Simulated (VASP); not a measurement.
# TbSi2 (P6/mmm) in VASP: a series of runs, part 2 of 2

VASP 6.6.1.

### Step 3. Single point, PBE, collinear spin, ferromagnetic start

INCAR

```
SYSTEM = TbSi2
PREC = Accurate
ENCUT = 300
EDIFF = 1E-6
ISMEAR = 0
SIGMA = 0.05
LREAL = .FALSE.
LASPH = .TRUE.
NELM = 100
ALGO = Normal
ISIF = 2
LWAVE = .FALSE.
LCHARG = .FALSE.
ISPIN = 2
MAGMOM = 6 0 0
LORBIT = 11
LMAXMIX = 6
GGA = PE
ADDGRID = .FALSE.
```

KPOINTS

```
Automatic mesh
0
G
  3 3 2
  0 0 0
```

POSCAR

```
TbSi2
1.0
    3.8470000000      0.0000000000      0.0000000000
   -1.9235000000      3.3315997284      0.0000000000
    0.0000000000      0.0000000000      4.1460000000
Tb Si
1 2
Direct
    0.0000000000      0.0000000000      0.0000000000
    0.6666666667      0.3333333333      0.5000000000
    0.3333333333      0.6666666667      0.5000000000
```

Potentials or basis: VASP PAW PBE potentials, release 64 (Tb, Si).

Started as:

```sh
cat potpaw_PBE.64/Tb/POTCAR potpaw_PBE.64/Si/POTCAR > POTCAR
mpirun -np 1 vasp_std > vasp.out
```

OUTCAR:

```text
SYSTEM = TbSi2
   PREC = Accurate
   ENCUT = 300
   EDIFF = 1E-6
   ISMEAR = 0
   LREAL = .FALSE.
   LASPH = .TRUE.
   NELM = 100
   ISIF = 2
   ISPIN = 2
   LORBIT = 11
   GGA = PE

 Found      6 irreducible k-points:

 Following reciprocal coordinates:
            Coordinates               Weight
  0.000000  0.000000  0.000000      1.000000
  0.333333  0.000000  0.000000      6.000000
  0.333333  0.333333  0.000000      2.000000
  0.000000  0.000000  0.500000      1.000000
  0.333333  0.000000  0.500000      6.000000
  0.333333  0.333333  0.500000      2.000000
   k-points           NKPTS =      6   k-points in BZ     NKDIM =      6   number of bands    NBANDS=     20
   number of dos      NEDOS =    301   number of ions     NIONS =      3
   total plane-waves  NPLWV =  13824
   dimension x,y,z NGX =    24 NGY =   24 NGZ =   24
   dimension x,y,z NGXF=    48 NGYF=   48 NGZF=   48
   ions per type =               1   2
[... 348 lines left out ...]
     20      12.2108      0.00000

------------------------ aborting loop because EDIFF is reached ----------------------------------------

  FORCE on cell =-STRESS in cart. coord.  units (eV):
  Direction    XX          YY          ZZ          XY          YZ          ZX
  --------------------------------------------------------------------------------------
  -------------------------------------------------------------------------------------
  Total        4.9181925      4.9181925     -0.6149686      0.0000000      0.0000000      0.0000000
  in kB      148.2899801    148.2899801    -18.5421126      0.0000000      0.0000000      0.0000000
  external PRESSURE =      92.6792825 kB  Pullay stress =       0.0000000 kB

 VOLUME and BASIS-vectors are now :
 -----------------------------------------------------------------------------
  energy-cutoff  :      300.00
  volume of cell :       53.14
      direct lattice vectors                 reciprocal lattice vectors
     3.847000000  0.000000000  0.000000000     0.259942813  0.150078053  0.000000000
    -1.923500000  3.331599728  0.000000000     0.000000000  0.300156106  0.000000000
     0.000000000  0.000000000  4.146000000     0.000000000  0.000000000  0.241196334

 POSITION                                       TOTAL-FORCE (eV/Angst)
 -----------------------------------------------------------------------------------
      0.00000      0.00000      0.00000        -0.000000      0.000000      0.000000
      1.92350      1.11053      2.07300        -0.000000      0.000000     -0.000000
     -0.00000      2.22107      2.07300         0.000000      0.000000      0.000000
 -----------------------------------------------------------------------------------
    total drift:                               -0.000000      0.000000      0.000000

  FREE ENERGIE OF THE ION-ELECTRON SYSTEM (eV)
  ---------------------------------------------------
  free  energy   TOTEN  =       -21.9123751555 eV

  energy  without entropy=      -21.8994529676  energy(sigma->0) =      -21.90591406

 total charge

# of ion       s       p       d       f       tot
--------------------------------------------------
    1        2.019   5.623   0.557   8.158  16.357
    2        0.742   1.026   0.000   0.000   1.768
    3        0.742   1.026   0.000   0.000   1.768
--------------------------------------------------
tot          3.503   7.674   0.557   8.158  19.892

 magnetization (x)

# of ion       s       p       d       f       tot
--------------------------------------------------
    1       -0.009  -0.057   0.025   5.624   5.583
    2       -0.022  -0.028   0.000   0.000  -0.050
    3       -0.022  -0.028   0.000   0.000  -0.050
--------------------------------------------------
tot         -0.053  -0.114   0.025   5.624   5.483
```

Wall time 70 s (1 thread of Intel Xeon Platinum 8259CL at 2.50GHz (Skylake/Cascade Lake), shared host); peak memory 0.15 GiB.

The run converged, but a check on its numbers failed (symmetry, net force, bounds or a known fault of this set-up), so they aren't taken as properties of the crystal.

Caveat: the k mesh is coarse (spacing up to 0.76 Å⁻¹), so the values aren't converged; the cutoff lies under the usual one of these potentials, so the numbers hold a large basis-set error; the magnetic or orbital state may not be the lowest; spin-orbit coupling is left out, which moves the levels of the heavy elements; without U or exact exchange the f levels are misplaced, which can close gaps and shift moments and volumes.

### Step 4. Single point, PBE, collinear spin, ferromagnetic start

Changes to INCAR since step 3:

```diff
@@ -2,3 +2,3 @@
 PREC = Accurate
-ENCUT = 300
+ENCUT = 350
 EDIFF = 1E-6
```

KPOINTS is that of step 3.

POSCAR is that of step 3.

Started as:

```sh
cat potpaw_PBE.64/Tb/POTCAR potpaw_PBE.64/Si/POTCAR > POTCAR
mpirun -np 1 vasp_std > vasp.out
```

Run time: 91 s. Hardware: 1 thread of Intel Xeon Platinum 8259CL at 2.50GHz (Skylake/Cascade Lake), shared host; peak memory 0.16 GiB.

The run converged, but some of its settings lie outside the range that counts as converged, so its numbers aren't taken as properties of the crystal.

Results:

* Free energy: -21.9583 eV
* Band gap on the k mesh: none (metal or under the smearing width)
* Net moment: 5.33 μB per cell
* Site moments: Tb +5.60; Si -0.05 μB
* Valence electrons inside the program's atomic spheres: Tb 16.35; Si 1.76

Caveat: the k mesh is coarse (spacing up to 0.76 Å⁻¹), so the values aren't converged; the cutoff is under 1.25 times the usual one of these potentials, so pressure, stress and relaxed cells hold a basis-set (Pulay) error; the magnetic or orbital state may not be the lowest; spin-orbit coupling is left out, which moves the levels of the heavy elements; without U or exact exchange the f levels are misplaced, which can close gaps and shift moments and volumes.

### Step 5. Single point, PBE, collinear spin, ferromagnetic start

Changes to INCAR since step 4:

```diff
@@ -2,3 +2,3 @@
 PREC = Accurate
-ENCUT = 350
+ENCUT = 300
 EDIFF = 1E-6
```

KPOINTS

```
Automatic mesh
0
G
  3 3 3
  0 0 0
```

POSCAR is that of step 4.

Started as:

```sh
cat potpaw_PBE.64/Tb/POTCAR potpaw_PBE.64/Si/POTCAR > POTCAR
mpirun -np 1 vasp_std > vasp.out
```

It took 94 s on 1 thread of Intel Xeon Platinum 8259CL at 2.50GHz (Skylake/Cascade Lake), shared host; peak memory 0.15 GiB.

The run converged, but a check on its numbers failed (symmetry, net force, bounds or a known fault of this set-up), so they aren't taken as properties of the crystal.

Caveat: the k mesh is coarse (spacing up to 0.63 Å⁻¹), so the values aren't converged; the cutoff lies under the usual one of these potentials, so the numbers hold a large basis-set error; the magnetic or orbital state may not be the lowest; spin-orbit coupling is left out, which moves the levels of the heavy elements; without U or exact exchange the f levels are misplaced, which can close gaps and shift moments and volumes.

### Step 6. Single point, PBE, collinear spin, ferromagnetic start

Changes to INCAR since step 5:

```diff
@@ -2,3 +2,3 @@
 PREC = Accurate
-ENCUT = 300
+ENCUT = 500
 EDIFF = 1E-6
```

KPOINTS

```
Automatic mesh
0
G
  3 3 2
  0 0 0
```

POSCAR is that of step 5.

Potentials or basis: VASP PAW PBE potentials, release 64 (Tb, Si).

Started as:

```sh
cat potpaw_PBE.64/Tb/POTCAR potpaw_PBE.64/Si/POTCAR > POTCAR
mpirun -np 1 vasp_std > vasp.out
```

Wall time 2 min (1 thread of Intel Xeon Platinum 8259CL at 2.50GHz (Skylake/Cascade Lake), shared host); peak memory 0.18 GiB.

The run converged, but some of its settings lie outside the range that counts as converged, so its numbers aren't taken as properties of the crystal.

Results:

| Property | Result |
| --- | --- |
| Free energy | -22.0058 eV |
| Pressure | 9.7 GPa |
| Band gap on the k mesh | none (metal or under the smearing width) |
| Net moment | 5.35 μB per cell |
| Site moments | Tb +5.60; Si -0.05 μB |
| Valence electrons inside the program's atomic spheres | Tb 16.36; Si 1.76 |

Caveat: the k mesh is coarse (spacing up to 0.76 Å⁻¹), so the values aren't converged; the magnetic or orbital state may not be the lowest; spin-orbit coupling is left out, which moves the levels of the heavy elements; without U or exact exchange the f levels are misplaced, which can close gaps and shift moments and volumes.
